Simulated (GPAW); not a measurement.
The system is Cu3Pt.

```
Pt Cu
1.0
     3.71000    0.00000    0.00000
     0.00000    3.71000    0.00000
     0.00000    0.00000    3.71000
Pt Cu
1 3
Cartesian
  0.0000 0.0000 0.0000
  1.8550 1.8550 0.0000
  1.8550 0.0000 1.8550
  0.0000 1.8550 1.8550
```

Base run:

| Quantity | Value |
| --- | --- |
| Program | GPAW 26.7.0 |
| Functional | PBEsol |
| Potentials or basis | PAW data sets generated in the run's folder for this functional |
| Cutoff | 600 eV |
| Basis | pw |
| k mesh | 7 × 7 × 7 |
| Occupations | fermi-dirac, width 0.05 eV |
| Spin | no spin polarisation |

Its results: pressure -4.6 GPa.

The run is repeated on the same cell with these changes: functional from PBEsol to LDA; potentials or basis from PAW data sets generated in the run's folder for this functional to the program's PAW data sets (release 1.2.1) made for this functional. What comes out?

Pressure -11.2 GPa.

Not every run made on this cell is shown here.

Wall time of the runs with 4 atoms in the input: LDA band structure, 69 s; PBEsol band structure, 69 s. They ran on one thread of Intel Xeon Platinum 8488C (Sapphire Rapids). Each time covers all that its run computed. The hosts were shared with other jobs, which can slow a run.
